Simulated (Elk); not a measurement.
## Ce: Fourier components of the all-electron density

```
CELL_PARAMETERS angstrom
3.16351 0.00000 0.00000
-1.58175 2.73968 0.00000
0.00000 0.00000 5.86615
ATOMIC_POSITIONS crystal
Ce 0.33333 0.66667 0.25000
Ce 0.66667 0.33333 0.75000
```

Atoms are numbered in the order listed.

Structure from Materials Project entry mp-20736 (possibly hypothetical), not relaxed further.

Semilocal functionals without a Hubbard term describe localised f shells poorly; where the shell is localised, the real material differs.

Spin–orbit coupling is left out, though it moves levels of the heavy atoms by tenths of an eV or more.

Method: Elk 11.2.3 with local patches, DFT, PBE, all-electron APW+lo, Dirac cores, scalar-relativistic bands.

Settings: a Γ-centred 12×12×6 k mesh, Fermi–Dirac smearing of 0.0544 eV, R·Kmax = 8 on the mean sphere radius, lmax = 10, no spin polarisation; no run of a second program bears this one out, and levels, gaps and moments can depend on Elk's basis and start.

|F| is in electrons for the cell listed above (2 atoms), for atoms at rest (no thermal factor, no anomalous dispersion); h k l refer to that cell's reciprocal vectors, one member of each set of equal d and |F|.

| h k l | count | d (Å) | sin θ/λ (1/Å) | F modulus (e) |
| --- | --- | --- | --- | --- |
| 0 0 1 | 2 | 5.8662 | 0.085 | 0.00 |
| 0 0 2 | 2 | 2.9331 | 0.170 | 96.33 |
| 1 0 0 | 6 | 2.7397 | 0.183 | 47.28 |
| 1 -1 -1 | 12 | 2.4823 | 0.201 | 79.63 |
| 1 0 2 | 12 | 2.0021 | 0.250 | 42.95 |
| 0 0 3 | 2 | 1.9554 | 0.256 | 0.00 |
| 1 0 -3 | 12 | 1.5916 | 0.314 | ? |
| 2 -1 0 | 6 | 1.5818 | 0.316 | 78.39 |
| 2 -1 -1 | 12 | 1.5272 | 0.327 | 0.00 |
| 0 0 4 | 2 | 1.4665 | 0.341 | 75.79 |
| 1 -2 -2 | 12 | 1.3922 | 0.359 | 73.96 |
| 2 -2 0 | 6 | 1.3698 | 0.365 | 36.68 |
| 2 0 1 | 12 | 1.3340 | 0.375 | 62.74 |
| 1 0 -4 | 12 | 1.2929 | 0.387 | 35.71 |
| 2 -2 -2 | 12 | 1.2412 | 0.403 | 34.97 |
| 1 1 3 | 12 | 1.2298 | 0.407 | 0.00 |
| 0 0 5 | 2 | 1.1732 | 0.426 | 0.00 |
| 2 -2 -3 | 12 | 1.1219 | 0.446 | ? |
| 0 1 5 | 12 | 1.0785 | 0.464 | 56.36 |
| 1 1 -4 | 12 | 1.0754 | 0.465 | 64.93 |
| 3 -1 0 | 12 | 1.0355 | 0.483 | 31.81 |
| 3 -1 -1 | 24 | 1.0197 | 0.490 | 54.61 |
| 2 0 4 | 12 | 1.0011 | 0.499 | 31.19 |
| 0 0 6 | 2 | 0.9777 | 0.511 | 61.54 |
| 3 -1 2 | 24 | 0.9764 | 0.512 | 30.72 |
| 2 -1 5 | 12 | 0.9423 | 0.531 | ? |
| 1 0 -6 | 12 | 0.9208 | 0.543 | 29.67 |
| 3 -1 -3 | 24 | 0.9151 | 0.546 | 51.15 |
| 3 0 0 | 6 | 0.9132 | 0.548 | 58.98 |
| 0 3 -1 | 12 | 0.9024 | 0.554 | 0.00 |

**Question.** Fill in the row 1 0 -3.

**Answer.** |F| = 68.04 e.

**Question.** Fill in the row 2 -1 5.

**Answer.** |F| = 0.00 e.

**Question.** Fill in the row 2 -2 -3.

**Answer.** |F| = 57.49 e.

**Question.** What is F(000)?

**Answer.** The number of electrons in the cell, 116.

Time and hardware: the Elk run behind this (2 atoms in its input) took 67 s on one thread (processor not recorded).
